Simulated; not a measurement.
Runs of the program on LaTe. It takes space group Fm-3m (No. 225, cubic). Conventional cell: a = 6.436 Å, b = 6.436 Å, c = 6.436 Å, α = 90.00°, β = 90.00°, γ = 90.00°. Around La (site symmetry m-3m) lie 6 Te at 3.22 Å. Around Te (site symmetry m-3m) lie 6 La at 3.22 Å.

```tsv
task	level	spin	cell	k mesh	smearing	points for each segment of the path	gap on the mesh (eV)	pressure (GPa)	relaxed volume (Å³/atom)
relaxation of cell and atoms	PBEsol	off	relaxed	7 × 7 × 7	fermi-dirac 0.05 eV	-	-	0.0	(a)
relaxation of cell and atoms	LDA	off	relaxed	7 × 7 × 7	fermi-dirac 0.05 eV	-	-	0.0	31.94
band structure	PBE	SOC, no magnetisation	as given	5 × 5 × 5	fermi-dirac 0.05 eV	14	none	1.4	-
relaxation of cell and atoms	PBE	off	relaxed	7 × 7 × 7	fermi-dirac 0.05 eV	-	-	0.0	34.18
band structure	LDA	SOC, no magnetisation	as given	5 × 5 × 5	fermi-dirac 0.05 eV	14	none	-2.6	-
band structure	PBEsol	off	as given	7 × 7 × 7	fermi-dirac 0.05 eV	14	none	(b)	-
band structure	LDA	off	as given	7 × 7 × 7	fermi-dirac 0.05 eV	14	none	-2.5	-
single point	PBE	off	as given	7 × 7 × 7	gaussian 0.011 eV	-	none	1.4	-
band structure	PBE	off	as given	7 × 7 × 7	fermi-dirac 0.05 eV	14	none	1.4	-
```

Alike in all rows: potentials or basis built-in PAW; cutoff (eV) 420.

Question: Estimate the missing entries.

Answer: (a) 32.66; (b) -1.2.

Caveats: the PAW data sets come from PBE, with cores solved anew for the run's functional, which leaves a small shift of forces and pressure (some runs); the plane-wave basis is chosen anew once the cell has moved, so the energies of steps on either side of that aren't comparable (some runs); spin-orbit coupling is left out, which moves the levels of the heavy elements (some runs).

A k mesh can miss the band edges, and rows without SOC leave out spin-orbit coupling on La, Te.

A gap of «none» marks a metal or a gap under the smearing width.

Run times: 9 timed runs behind this (inputs of 2 atoms) took 1.2 to 24 s of wall time each (median 3.1 s), on 2 threads of Arm Neoverse V1 or Intel Xeon 6975P-C (Granite Rapids). Of these: PBE single point, 1.2 s; PBEsol band structure, 2.6 s; LDA band structure, 2.9 s; PBE cell relaxation, 3.1 s; LDA cell relaxation, 3.4 s; LDA band structure with spin-orbit coupling, 24 s. Launch command: `dft run input.yaml --threads 2 --pin off --max-ram 5632MiB --backend cpu --events-out ev --progress --plain --runs-dir out`. This isn't a like-for-like benchmark. The hosts were shared, and the program was a development build.
